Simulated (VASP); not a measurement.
**TlBr in VASP 6.6.1, single-point calculation**

INCAR

```
LASPH = .TRUE.
ALGO = Damped
LCHARG = .FALSE.
PREC = Accurate
SIGMA = 0.01
LWAVE = .FALSE.
NBANDS = 17
METAGGA = R2SCAN
ISIF = 2
LREAL = .FALSE.
ENCUT = 520
ISMEAR = 0
TIME = 0.1
NSW = 0
EDIFF = 1E-7
NELM = 68
IBRION = -1
```

KPOINTS

```
KPOINTS created by Atomic Simulation Environment
0
Gamma
6 6 6
0 0 0
```

POSCAR

```
Tl Br
 1.0000000000000000
    -0.0000000000000000    3.3016900214661993    3.3016900214661993
     3.3016900214661993   -0.0000000000000000    3.3016900214661993
     3.3016900214661993    3.3016900214661993   -0.0000000000000000
 Tl  Br
   1   1
Cartesian
  0.0000000000000000 -0.0000000000000000  0.0000000000000000
  3.3016900214661993  3.3016900214661993  3.3016900214661993
```

The recommended PBE PAW datasets give the neutral cell 20 valence electrons.

Command

```
mpirun -np 1 vasp_std
```

OSZICAR

```
N       E                     dE             d eps       ncg     rms           ort
DAV:   1     0.957477035676E+02    0.95748E+02   -0.97056E+03   272   0.109E+03
DAV:   2    -0.483825367495E+02   -0.14413E+03   -0.13844E+03   272   0.292E+02
DAV:   3    -0.694144361853E+02   -0.21032E+02   -0.20674E+02   272   0.101E+02
DAV:   4    -0.728687490648E+02   -0.34543E+01   -0.34141E+01   272   0.414E+01
DAV:   5    -0.735372659072E+02   -0.66852E+00   -0.66113E+00   272   0.154E+01
SDA:   6    -0.679429763955E+02    0.55943E+01   -0.14644E+00   272   0.146E+01   0.000E+00
DMP:   7    -0.680740273459E+02   -0.13105E+00   -0.16312E+00   272   0.896E+00   0.116E+01
DMP:   8    -0.682081621245E+02   -0.13413E+00   -0.10650E+00   272   0.396E+00   0.105E+01
DMP:   9    -0.682887492073E+02   -0.80587E-01   -0.50348E-01   272   0.155E+00   0.548E+00
DMP:  10    -0.683237793504E+02   -0.35030E-01   -0.21603E-01   272   0.923E-01   0.195E+00
...
DMP:  32    -0.683754063668E+02   -0.21319E-05   -0.19219E-05   272   0.873E-05   0.165E-04
DMP:  33    -0.683754080499E+02   -0.16831E-05   -0.15120E-05   272   0.636E-05   0.138E-04
DMP:  34    -0.683754093772E+02   -0.13273E-05   -0.11007E-05   272   0.405E-05   0.110E-04
DMP:  35    -0.683754103244E+02   -0.94724E-06   -0.71655E-06   272   0.232E-05   0.764E-05
DMP:  36    -0.683754109229E+02   -0.59843E-06   -0.42717E-06   272   0.130E-05   0.469E-05
DMP:  37    -0.683754112704E+02   -0.34758E-06   -0.25130E-06   272   0.811E-06   0.268E-05
DMP:  38    -0.683754114711E+02   -0.20071E-06   -0.16079E-06   272   0.587E-06   0.161E-05
DMP:  39    -0.683754116000E+02   -0.12890E-06   -0.11469E-06   272   0.444E-06   0.111E-05
DMP:  40    -0.683754116927E+02   -0.92647E-07   -0.84936E-07   272   0.317E-06   0.839E-06
   1 F= -.68375412E+02 E0= -.68375412E+02  d E =-.291462E-46
```

From OUTCAR

```
k-points           NKPTS =     16   k-points in BZ     NKDIM =     16   number of bands    NBANDS=     17

   NELECT =      20.0000    total number of electrons

   dimension x,y,z NGX =    36 NGY =   36 NGZ =   36
   dimension x,y,z NGXF=    72 NGYF=   72 NGZF=   72

  energy-cutoff  :      520.00
  volume of cell :       71.98
      direct lattice vectors                 reciprocal lattice vectors
     0.000000000  3.301690021  3.301690021    -0.151437596  0.151437596  0.151437596
     3.301690021  0.000000000  3.301690021     0.151437596 -0.151437596  0.151437596
     3.301690021  3.301690021  0.000000000     0.151437596  0.151437596 -0.151437596

 k-points in reciprocal lattice and weights: KPOINTS created by Atomic Simulation Env
   0.00000000  0.00000000  0.00000000       0.005
   0.16666667  0.00000000  0.00000000       0.037
   0.33333333  0.00000000  0.00000000       0.037
   0.50000000  0.00000000  0.00000000       0.019
   0.16666667  0.16666667  0.00000000       0.028
   0.33333333  0.16666667  0.00000000       0.111
   0.50000000  0.16666667  0.00000000       0.111
  -0.33333333  0.16666667  0.00000000       0.111
   ...

 E-fermi :   1.5014

 k-point     1 :       0.0000    0.0000    0.0000
  band No.  band energies     occupation
      1     -13.1336      2.00000
      2      -9.0056      2.00000
      3      -9.0056      2.00000
      4      -9.0056      2.00000
      5      -8.9888      2.00000
      6      -8.9888      2.00000
      7      -2.7962      2.00000
      8      -0.4818      2.00000
      9      -0.4818      2.00000
     10      -0.4818      2.00000
     11       8.1074      0.00000
     12       8.1074      0.00000
     13       8.1074      0.00000
     14       9.9393      0.00000
     15      10.0259      0.00000
     16      10.0519      0.00000
     17      11.5790      0.00000

 k-point     2 :       0.1667    0.0000    0.0000
  band No.  band energies     occupation
      1     -13.0907      2.00000
      2      -9.0056      2.00000
      3      -9.0045      2.00000
      4      -9.0045      2.00000
      5      -8.9913      2.00000
      6      -8.9913      2.00000
      7      -3.1984      2.00000
      8      -0.4433      2.00000
      9      -0.4433      2.00000
     10       0.0276      2.00000
     11       6.4114      0.00000
     12       7.3115      0.00000
     13       7.3115      0.00000
     14       9.6139      0.00000
     15      10.4521      0.00000
     16      10.4521      0.00000
     17      12.7158      0.00000

 k-point     3 :       0.3333    0.0000    0.0000
  band No.  band energies     occupation
      1     -13.0021      2.00000
      2      -9.0209      2.00000
      3      -9.0209      2.00000
      4      -9.0067      2.00000
      5      -8.9776      2.00000
      6      -8.9776      2.00000
      7      -3.7729      2.00000
      8      -0.3598      2.00000
      9      -0.3598      2.00000
     10       0.9047      2.00000
     11       4.5893      0.00000
     12       6.2963      0.00000
     13       6.2963      0.00000
     14       9.9254      0.00000
     15      11.6656      0.00000
     16      11.6656      0.00000
     17      15.1665      0.00000

 ...

  Total        0.3358690      0.3358690      0.3358690      0.0000000      0.0000000      0.0000000
  in kB        7.4755231      7.4755231      7.4755231      0.0000000      0.0000000      0.0000000
  external PRESSURE =       7.4755231 kB  Pullay stress =       0.0000000 kB

 POSITION                                       TOTAL-FORCE (eV/Angst)
 -----------------------------------------------------------------------------------
      0.00000      0.00000      0.00000         0.000000      0.000000      0.000000
      3.30169      3.30169      3.30169        -0.000000     -0.000000     -0.000000
 -----------------------------------------------------------------------------------
    total drift:                                0.000000      0.000000      0.000000

  FREE ENERGIE OF THE ION-ELECTRON SYSTEM (eV)
  ---------------------------------------------------
  free  energy   TOTEN  =       -68.3754116927 eV

  energy  without entropy=      -68.3754116927  energy(sigma->0) =      -68.37541169
```

It converged. Results: gap between bands v and c on the k mesh 2.38 eV; least direct gap on the k mesh 2.38 eV; pressure 0.7 GPa. Band v is the last that the valence electrons fill when counted band by band, and c is the next.

On sound settings r²SCAN gives a gap of 2.38 eV on its mesh and a pressure of 0.8 GPa for the intended cell.

The run took about 2.2 min on one core of a shared host (Intel Xeon Platinum 8488C) and held 0.23 GiB at most.
